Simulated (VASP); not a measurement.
# NbH2 (Fm-3m) in VASP: further runs

The runs below take NbH2 through single point, with PBE.

All numbers are computed with VASP 6.6.1; they aren't measurements. Logs are shortened: lines on timing, memory, paths and dates and some standing lists are left out, and cuts for length are marked.

## 1. The crystal as given

Symmetry: Fm-3m, No. 225, cubic system. Conventional cell: a = 4.563 Å, b = 4.563 Å, c = 4.563 Å, α = 90.00°, β = 90.00°, γ = 90.00°. Nb (site symmetry m-3m) has 8 H at 1.98 Å as nearest neighbours. H (site symmetry -43m) is surrounded by 4 Nb at 1.98 Å.

## 2. Single point, PBE

Input file INCAR:

```
SYSTEM = NbH2
PREC     = Low            ! precision mode
ENCUT    = 550            ! plane-wave cutoff, eV
EDIFF    = 1E-6           ! SCF threshold, eV
ISMEAR   = 1              ! smearing method
SIGMA    = 0.15           ! smearing width, eV
LREAL    = .FALSE.        ! projectors in reciprocal space
LASPH    = .TRUE.         ! aspherical terms in the spheres
NELM     = 100            ! most SCF steps
ALGO     = Normal         ! electronic algorithm
ISIF     = 2              ! what is computed and relaxed
LWAVE    = .FALSE.        ! write WAVECAR
LCHARG   = .FALSE.        ! write CHGCAR
GGA      = PE             ! functional
ADDGRID  = .FALSE.
```

Input file KPOINTS:

```
Automatic mesh
0
G
  13 13 13
  0 0 0
```

Input file POSCAR:

```
NbH2
1.0
    0.0000000000      2.2815000000      2.2815000000
    2.2815000000      0.0000000000      2.2815000000
    2.2815000000      2.2815000000      0.0000000000
Nb H
1 2
Direct
    0.0024570000     -0.0038000000      0.0209360000
    0.7672060000      0.7617910000      0.7088750000
    0.2412590000      0.2701910000      0.2390720000
```

Potentials or basis: VASP PAW PBE potentials, release 64 (Nb_sv, H).

Run with:

```console
$ cat potpaw_PBE.64/Nb_sv/POTCAR potpaw_PBE.64/H/POTCAR > POTCAR
$ mpirun -np 1 vasp_std > vasp.out
```

OUTCAR:

```text
SYSTEM = NbH2
   PREC = Low
   ENCUT = 550
   EDIFF = 1E-6
   ISMEAR = 1
   LREAL = .FALSE.
   LASPH = .TRUE.
   NELM = 100
   ISIF = 2
   GGA = PE

 Found   1099 irreducible k-points:

 Following reciprocal coordinates:
            Coordinates               Weight
  0.000000  0.000000  0.000000      1.000000
  0.076923  0.000000  0.000000      2.000000
  0.000000  0.076923  0.000000      2.000000
  0.000000  0.000000  0.076923      2.000000
  0.076923  0.076923  0.076923      2.000000
  0.153846  0.000000  0.000000      2.000000
   k-points           NKPTS =   1099   k-points in BZ     NKDIM =   1099   number of bands    NBANDS=     11
   number of dos      NEDOS =    301   number of ions     NIONS =      3
   total plane-waves  NPLWV =   8000
   dimension x,y,z NGX =    20 NGY =   20 NGZ =   20
   dimension x,y,z NGXF=    20 NGYF=   20 NGZF=   20
   ions per type =               1   2
   NGX,Y,Z   is equivalent  to a cutoff of  10.30, 10.30, 10.30 a.u.
   NGXF,Y,Z  is equivalent  to a cutoff of  10.30, 10.30, 10.30 a.u.
 SYSTEM =  NbH2
   PREC   = low       normal or accurate (medium, high low for compatibility)
   ISTART =      0    job   : 0-new  1-cont  2-samecut
   ICHARG =      2    charge: 1-file 2-atom 10-const
   ISPIN  =      1    spin polarized calculation?
   LNONCOLLINEAR =      F non collinear calculations
   LSORBIT =      F    spin-orbit coupling
   LASPH  =      T    aspherical Exc in radial PAW
   ENCUT  =  550.0 eV  40.42 Ry    6.36 a.u.   6.17  6.17  6.17*2*pi/ulx,y,z
   NELM   =    100;   NELMIN=  2; NELMDL= -5     # of ELM steps
   EDIFF  = 0.1E-05   stopping-criterion for ELM
   LREAL  =      F    real-space projection
   EDIFFG = 0.1E-04   stopping-criterion for IOM
   NSW    =      0    number of steps for IOM
   IBRION =     -1    ionic relax: 0-MD 1-quasi-New 2-CG
   NFREE  =      0    steps in history (QN), initial steepest desc. (CG)
   ISIF   =      2    stress and relaxation
   ISYM   =      2    0-nonsym 1-usesym 2-fastsym
   POTIM  = 0.5000    time-step for ionic-motion
   TEBEG  =    0.0;   TEEND  =   0.0 temperature during run
   PSTRESS=    0.0 pullay stress
   NELECT =      15.0000    total number of electrons
   NUPDOWN=      -1.0000    fix difference up-down
   EMIN   =  10.00;   EMAX   =-10.00  energy-range for DOS
   EFERMI =   0.00;   METHOD = LEGACY
   ISMEAR =     1;   SIGMA  =   0.15  broadening in eV -4-tet -1-fermi 0-gaus
   EFERMI_NEDOS =   21; number of points for ismear=-14 and -15
   IALGO  =     38    algorithm
   IMIX   =      4    mixing-type and parameters
     AMIX     =   0.40;   BMIX     =  1.00
     AMIX_MAG =   1.60;   BMIX_MAG =  1.00
  volume/ion in A,a.u.               =       7.92        53.43
  Fermi-wavevector in a.u.,A,eV,Ry     =   1.404564  2.654241 26.841563  1.972799
  Thomas-Fermi vector in A             =   2.527113
   LORBIT       =      0    0 simple, 1 ext, 2 COOP (PROOUT), +10 PAW based schemes
   GGA     = PE    functional components
   LHFCALC =     F    Hartree Fock is set to
   AEXX    =    0.0000 exact exchange contribution
   IVDW    =     0    specifies the selected vdW correction
   LEPSILON=     F    determine dielectric tensor
   LRPA    =     F    only Hartree local field effects (RPA)
 non-spin polarized calculation
 Methfessel and Paxton  Order N= 1 SIGMA  =   0.15
  energy-cutoff  :      550.00
  volume of cell :       23.75
 maximum number of plane-waves:       725
   NGX = 13   NGY = 13   NGZ = 13

 number of electron      15.0000002 magnetization

 Free energy of the ion-electron system (eV)
  ---------------------------------------------------
  ext. energy  EPLUGINS =         0.00000000
  ---------------------------------------------------
  free energy    TOTEN  =       -17.62340388 eV

  energy without entropy =      -17.62280107  energy(sigma->0) =      -17.62320294

 E-fermi :   9.9402     XC(G=0): -12.0143

 val. band max:        9.9359215627   @ k =  -0.2308   0.4615  -0.2308
 cond. band min:       9.9442474145   @ k =   0.3077  -0.4615  -0.4615
 fundamental gap:      0.0083258518
 Fermi energy:         9.9402173172

 k-point     1 :       0.0000    0.0000    0.0000
  band No.  band energies     occupation
      1     -45.4723      2.00000
      2     -21.2583      2.00000
      3     -21.2436      2.00000
      4     -21.2361      2.00000
      5      -0.7257      2.00000
      6       7.5537      2.00000
      7       8.6286      2.00000
      8       8.6531      2.00000
      9       9.8702      1.70253
     10      11.2028     -0.00000
     11      11.2091     -0.00000

 k-point     2 :       0.0769    0.0000    0.0000
  band No.  band energies     occupation
      1     -45.4675      2.00000
      2     -21.2806      2.00000
      3     -21.2597      2.00000
      4     -21.2479      2.00000
      5      -0.5701      2.00000
      6       6.9309      2.00000
      7       8.6149      2.00000
      8       8.7128      2.00000
      9      10.7925     -0.00000
     10      11.1366     -0.00000
     11      11.1447     -0.00000

 k-point     3 :       0.0000    0.0769    0.0000
  band No.  band energies     occupation
      1     -45.4675      2.00000
      2     -21.2888      2.00000
      3     -21.2588      2.00000
      4     -21.2415      2.00000
      5      -0.5631      2.00000
      6       6.8865      2.00000
      7       8.6286      2.00000
      8       8.7343      2.00000
      9      10.8162     -0.00000
     10      11.1362     -0.00000
     11      11.1417     -0.00000

 k-point     4 :       0.0000    0.0000    0.0769
  band No.  band energies     occupation
      1     -45.4674      2.00000
      2     -21.2999      2.00000
      3     -21.2487      2.00000
      4     -21.2410      2.00000
      5      -0.5582      2.00000
      6       6.8275      2.00000
      7       8.7134      2.00000
      8       8.7315      2.00000
      9      10.8071     -0.00000
     10      11.1332     -0.00000
     11      11.1386     -0.00000

 k-point     5 :       0.0769    0.0769    0.0769
  band No.  band energies     occupation
      1     -45.4675      2.00000
      2     -21.2844      2.00000
      3     -21.2607      2.00000
      4     -21.2434      2.00000
      5      -0.5673      2.00000
      6       6.9061      2.00000
      7       8.6375      2.00000
      8       8.7170      2.00000
      9      10.7965     -0.00000
     10      11.1376     -0.00000
     11      11.1426     -0.00000

 k-point     6 :       0.1538    0.0000    0.0000
  band No.  band energies     occupation
      1     -45.4543      2.00000
      2     -21.3895      2.00000
      3     -21.2752      2.00000
      4     -21.2615      2.00000
      5      -0.1366      2.00000
      6       5.9232      2.00000
      7       8.7766      2.00000
      8       8.8942      2.00000
      9      11.0129     -0.00000
     10      11.0383     -0.00000
     11      12.3581     -0.00000

 [... further k-points ...]

------------------------ aborting loop because EDIFF is reached ----------------------------------------

  FORCE on cell =-STRESS in cart. coord.  units (eV):
  Direction    XX          YY          ZZ          XY          YZ          ZX
  --------------------------------------------------------------------------------------
  -------------------------------------------------------------------------------------
  Total        0.1182755      0.0510838      0.1600719      0.3585320     -0.5409717     -0.1723321
  in kB        7.9783680      3.4458996     10.7977776     24.1850582    -36.4916698    -11.6247961
  external PRESSURE =       7.4073484 kB  Pullay stress =       0.0000000 kB

 VOLUME and BASIS-vectors are now :
 -----------------------------------------------------------------------------
  energy-cutoff  :      550.00
  volume of cell :       23.75
      direct lattice vectors                 reciprocal lattice vectors
     0.000000000  2.281500000  2.281500000    -0.219154065  0.219154065  0.219154065
     2.281500000  0.000000000  2.281500000     0.219154065 -0.219154065  0.219154065
     2.281500000  2.281500000  0.000000000     0.219154065  0.219154065 -0.219154065

 POSITION                                       TOTAL-FORCE (eV/Angst)
 -----------------------------------------------------------------------------------
      2.32060      0.05337      2.27844        -0.638410     -1.014439      0.620046
      3.35532      3.36768      3.48841         0.672561      0.627164     -0.553312
      1.16188      1.09588      1.16687        -0.034151      0.387275     -0.066734
 -----------------------------------------------------------------------------------
    total drift:                               -0.000877     -0.001737      0.000249

  FREE ENERGIE OF THE ION-ELECTRON SYSTEM (eV)
  ---------------------------------------------------
  free  energy   TOTEN  =       -17.6234038805 eV

  energy  without entropy=      -17.6228010723  energy(sigma->0) =      -17.62320294
```

Run time: 2.4 min. Hardware: 1 thread of Intel Xeon Platinum 8259CL at 2.50GHz (Skylake/Cascade Lake), shared host; peak memory 0.41 GiB.

The run converged, but some of its settings lie outside the range that counts as converged, so its numbers aren't taken as properties of the crystal.

Results:

```yaml
Free_energy: -17.6234 eV
Pressure: 0.7 GPa
Largest_force: 1.349 eV/Å
Band_gap_on_the_k_mesh: none (metal or under the smearing width)
```

## 3. Single point, PBE

INCAR: that of step 2 with these lines changed.

```diff
@@ -1,3 +1,3 @@
 SYSTEM = NbH2
-PREC     = Low            ! precision mode
+PREC     = Normal         ! precision mode
 ENCUT    = 550            ! plane-wave cutoff, eV
```

KPOINTS is that of step 2.

Input file POSCAR:

```
NbH2
1.0
    0.0000000000      2.2815000000      2.2815000000
    2.2815000000      0.0000000000      2.2815000000
    2.2815000000      2.2815000000      0.0000000000
Nb H
1 2
Direct
    0.0000000000      0.0000000000      0.0000000000
    0.7500000000      0.7500000000      0.7500000000
    0.2500000000      0.2500000000      0.2500000000
```

Potentials or basis: VASP PAW PBE potentials, release 64 (Nb_sv, H).

Run with:

```console
$ cat potpaw_PBE.64/Nb_sv/POTCAR potpaw_PBE.64/H/POTCAR > POTCAR
$ mpirun -np 1 vasp_std > vasp.out
```

Wall time 14 s (1 thread of Intel Xeon Platinum 8259CL at 2.50GHz (Skylake/Cascade Lake), shared host); peak memory 0.14 GiB.

The run converged, but some of its settings lie outside the range that counts as converged, so its numbers aren't taken as properties of the crystal.

What came out:

| Item | Value |
| --- | --- |
| Free energy | -17.7217 eV |
| Pressure | -0.8 GPa |
| Band gap on the k mesh | none (metal or under the smearing width) |

## 4. Single point, PBE

INCAR is that of step 3.

KPOINTS is that of step 3.

Input file POSCAR:

```
NbH2
1.0
    0.0000000000      2.2815000000      2.2815000000
    2.2815000000      0.0000000000      2.2815000000
    2.2815000000      2.2815000000      0.0000000000
Nb H
1 2
Direct
    0.0024570000     -0.0038000000      0.0209360000
    0.7672060000      0.7617910000      0.7088750000
    0.2412590000      0.2701910000      0.2390720000
```

Run with:

```console
$ cat potpaw_PBE.64/Nb_sv/POTCAR potpaw_PBE.64/H/POTCAR > POTCAR
$ mpirun -np 1 vasp_std > vasp.out
```

Wall time 2.4 min (1 thread of Intel Xeon Platinum 8259CL at 2.50GHz (Skylake/Cascade Lake), shared host); peak memory 0.43 GiB.

These settings aren't checked as converged: the numbers below hold their error.

What came out:

```
Free energy            : -17.6236 eV
Pressure               : 0.7 GPa
Largest force          : 1.349 eV/Å
Band gap on the k mesh : none (metal or under the smearing width)
```

## 5. Single point, PBE

INCAR: that of step 4 with these lines changed.

```diff
@@ -1,3 +1,3 @@
 SYSTEM = NbH2
-PREC     = Normal         ! precision mode
+PREC     = Accurate       ! precision mode
 ENCUT    = 550            ! plane-wave cutoff, eV
@@ -6,3 +6,3 @@
 SIGMA    = 0.15           ! smearing width, eV
-LREAL    = .FALSE.        ! projectors in reciprocal space
+LREAL    = Auto         
 LASPH    = .TRUE.         ! aspherical terms in the spheres
```

KPOINTS is that of step 4.

Input file POSCAR:

```
NbH2
1.0
    0.0000000000      2.2815000000      2.2815000000
    2.2815000000      0.0000000000      2.2815000000
    2.2815000000      2.2815000000      0.0000000000
Nb H
1 2
Direct
    0.0000000000      0.0000000000      0.0000000000
    0.7500000000      0.7500000000      0.7500000000
    0.2500000000      0.2500000000      0.2500000000
```

Run with:

```console
$ cat potpaw_PBE.64/Nb_sv/POTCAR potpaw_PBE.64/H/POTCAR > POTCAR
$ mpirun -np 1 vasp_std > vasp.out
```

It took 68 s on 1 thread of Intel Xeon Platinum 8259CL at 2.50GHz (Skylake/Cascade Lake), shared host; peak memory 0.17 GiB.

These settings aren't checked as converged: the numbers below hold their error.

What came out:

| Item | Value |
| --- | --- |
| Free energy | -17.7216 eV |
| Pressure | -0.8 GPa |
| Band gap on the k mesh | none (metal or under the smearing width) |

## 6. Single point, PBE

INCAR is that of step 5.

KPOINTS is that of step 5.

Input file POSCAR:

```
NbH2
1.0
    0.0000000000      2.2815000000      2.2815000000
    2.2815000000      0.0000000000      2.2815000000
    2.2815000000      2.2815000000      0.0000000000
Nb H
1 2
Direct
    0.0024570000     -0.0038000000      0.0209360000
    0.7672060000      0.7617910000      0.7088750000
    0.2412590000      0.2701910000      0.2390720000
```

Potentials or basis: VASP PAW PBE potentials, release 64 (Nb_sv, H).

Run with:

```console
$ cat potpaw_PBE.64/Nb_sv/POTCAR potpaw_PBE.64/H/POTCAR > POTCAR
$ mpirun -np 1 vasp_std > vasp.out
```

Run time: 14 min. Hardware: 1 thread of Intel Xeon Platinum 8259CL at 2.50GHz (Skylake/Cascade Lake), shared host; peak memory 0.32 GiB.

These settings aren't checked as converged: the numbers below hold their error.

Results:

- Free energy: -17.6235 eV
- Pressure: 0.7 GPa
- Largest force: 1.350 eV/Å
- Band gap on the k mesh: none (metal or under the smearing width)
